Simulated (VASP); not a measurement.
Runs of VASP 6.6.1 on NbIr3. The structure is cubic, space group Pm-3m (No. 221). The conventional cell has a = 3.893 Å, b = 3.893 Å, c = 3.893 Å, α = 90.00°, β = 90.00°, γ = 90.00°. Ir (site symmetry 4/mmm) is surrounded by 8 Ir at 2.75 Å and 4 Nb at 2.75 Å. Nb (site symmetry m-3m) is surrounded by 12 Ir at 2.75 Å. 

```tsv
task	level	potentials or basis	U	cell	cutoff (eV)	smearing	LDAUTYPE	hund's J	other keys	gap on the mesh (eV)	pressure (GPa)
single point	LDA	VASP PAW LDA potentials, release 64 (Ir, Nb_pv)	-	as given	520	gaussian 0.02 eV	-	-	-	none	-5.1
single point	RPBE+D3+U	VASP PAW PBE potentials, release 64 (Ir, Nb_sv)	Ir d U = 4 eV, J = 0.5 eV, Nb d U = 2 eV, J = 0.5 eV	as given	520	fermi-dirac 0.1 eV	2	0.5	-	none	(a)
optical spectrum	PBEsol+rVV10	VASP PAW PBE potentials, release 54 (Ir, Nb_sv)	-	atoms moved at random, drawn with an rms of 0.02 Å	520	fermi-dirac 0.1 eV	-	-	-	none	-3.4
electric field gradients	BLYP	VASP PAW PBE potentials, release 54 (Ir, Nb_pv)	-	as given	700	methfessel-paxton 0.1 eV	-	-	ENCUT = 700; PREC = Normal	none	25.7
```

Alike in all rows: no spin polarisation; k mesh 7 × 7 × 7.

Problem. Estimate the missing entries.

Solution. (a) -9.2.

Caveats: the PAW data sets were made with another functional, which shifts forces and pressure a little (some runs); pairwise dispersion overbinds metals, which lowers pressure and volume (some runs); U without spin polarisation on a metal has little footing (some runs); the U is typed as a test and isn't derived for this compound (some runs); spectra need much finer meshes, so this one isn't converged (some runs); independent-particle spectra lack excitons (some runs); the intraband (Drude) part of a metal's response may be missing (some runs).

A k mesh can miss the band edges, and the runs leave out spin-orbit coupling on Ir, Nb.

A gap of «none» marks a metal or a gap under the smearing width.

The runs don't all hold the same shells in valence.

Cost: 4 timed runs behind this (inputs of 4 atoms) needed 39 s to 11 min of wall time each, on one MPI rank of Intel Xeon Platinum 8488C (Sapphire Rapids). Among them: LDA single point, 39 s; RPBE+D3+U single point, 61 s. Launch command of the longest: `mpirun -np 1 vasp_std > vasp.out`. This isn't a like-for-like benchmark. The hosts were shared, so the times are rough.
